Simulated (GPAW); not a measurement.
Crystal: SbAs.

```xyz
2
Lattice="2.0327 1.1736 3.7166 -2.0327 1.1736 3.7166 0.0000 -2.3472 3.7166" Properties=species:S:1:pos:R:3 pbc="T T T"
Sb    0.0000    0.0000    8.5954
As    0.0000    0.0000    2.5544
```

The cell is a database's computed one.

Base run:

```yaml
Program: GPAW 26.7.0
Functional: r2SCAN
Potentials_or_basis: GPAW PAW data sets (gpaw-data 1.2.1)
Cutoff: 600 eV
Basis: pw
k_mesh: 8 × 8 × 8
Occupations: fermi-dirac, width 0.05 eV
Spin: no spin polarisation
```

Its results: pressure -0.3 GPa; largest force 0.066 eV/Å.

After a change of settings the same cell gave: pressure -1.4 GPa; largest force 0.117 eV/Å. Which change was it?
A. k mesh from 8 × 8 × 8 to 6 × 6 × 6; spin from no spin polarisation to spin-orbit coupling, no magnetisation
B. functional from r2SCAN to LDA; potentials or basis from GPAW PAW data sets (gpaw-data 1.2.1) to the program's PAW data sets (release 1.2.1) made for this functional
C. cutoff from 600 eV to 450 eV; k mesh from 8 × 8 × 8 to 6 × 6 × 6

C.

Caveats: the PAW data sets were made with another functional, which shifts forces and pressure a little; the cutoff is short for stress and forces, so pressures can be off by a GPa or more (some runs).

Not every run made on this cell is shown here.

Run times: 5 timed runs behind this (inputs of 2 atoms) needed 44 s to 3.8 min of wall time each (median 85 s), on one thread of various AMD EPYC, Arm Neoverse and Intel Xeon processors. For example: r2SCAN single point, 44 s; LDA band structure, 85 s; r2SCAN band structure (2 runs), 3.4 to 3.8 min each. The times give a sense of scale, and aren't a controlled comparison. The hosts were shared with other jobs.
